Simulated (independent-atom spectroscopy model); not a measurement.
Calculated for a thin film: kinematic factor at the mean atomic weight, Rutherford cross section in the laboratory frame with L'Ecuyer screening, area = atoms × cross section. Energy loss, isotope splitting and nuclear resonances are left out, resolution is ideal, and atoms about as light as the ion give no peak. Conditions: 2 MeV ⁴He ions, scattering angle 170°.

**Question.** Which composition gives this spectrum?

| energy (keV) | relative intensity |
| --- | --- |
| 1131 | 3.7 |
| 1722 | 41.0 |
| 1830 | 100.0 |

In this model the signal per atom, relative to the largest, is 0.0368 for the peak at 1131, 0.410 for the peak at 1722, 1.00 for the peak at 1830.

A. HfSiPd
B. Hf₂Si₃Pd₂
C. Hf₂SiPd₂
D. Hf₂SiPd

**Answer.** A. Assignments: 1131 Si, 1722 Pd, 1830 Hf. Intensity over signal per atom gives Si 3.7/0.0368 ≈ 100, Pd 41.0/0.410 ≈ 100, Hf 100.0/1.00 ≈ 100, in the ratio 1 : 1 : 1.
